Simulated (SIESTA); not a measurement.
**TiPd under changes of volume**

One of the cells (16.079 Å³/atom); the others are scaled copies at fixed shape and fractional positions:

```xyz
2
Lattice="3.1800 0.0000 0.0000 0.0000 3.1800 0.0000 0.0000 0.0000 3.1800" Properties=species:S:1:pos:R:3 pbc="T T T"
Pd    0.0000    0.0000    0.0000
Ti    1.5900    1.5900    1.5900
```

| Quantity | Value |
| --- | --- |
| Program | SIESTA 5.4.2 |
| Functional | LDA |
| Potentials or basis | PseudoDojo 0.4 standard (LDA files) |
| Basis | DZP (energy shift 0.003 Ry; two zetas on semicore shells) |
| Grid cutoff | 800 Ry |
| Energy shift | 0.003 Ry |
| k mesh | 8 × 8 × 8 |
| Occupations | fermi-dirac, width 0.05 eV |
| Spin | no spin polarisation |

```csv
volume (Å³/atom),energy over the lowest point (meV/atom),pressure (GPa)
15.114,0.00,-1.8
15.436,?,?
15.757,21.19,-8.6
16.079,41.34,-11.4
16.400,66.84,-13.9
16.722,96.99,-16.1
17.043,131.39,-18.0
```

Question: What does the run at 15.436 Å³/atom give?

Answer: Energy over the lowest point 7.23 meV/atom; pressure -5.3 GPa.

Worked out: A Birch-Murnaghan fit of order 3 (a polynomial in V^(-2/3)) to the other rows has its minimum at 14.98 Å³/atom, just outside them, with B0 = V·E''(V) = 190 GPa and B' = 4.8. It gives 7.18 meV/atom at 15.436 Å³/atom, against the run's 7.23, and -dE/dV = -5.4 GPa, against -5.3.

Energies are extrapolated to zero smearing.

Caveats: the basis of atomic orbitals isn't converged, which shifts pressures, moduli and gaps.

Timing: 7 timed runs behind this (LDA single point; inputs of 2 atoms) took 75 to 93 s of wall time each (median 84 s), on one thread of Arm Neoverse V1. Launch command of the longest: `siesta < TiPd.fdf > TiPd.out 2>&1`. The hosts were shared, so the times are rough.
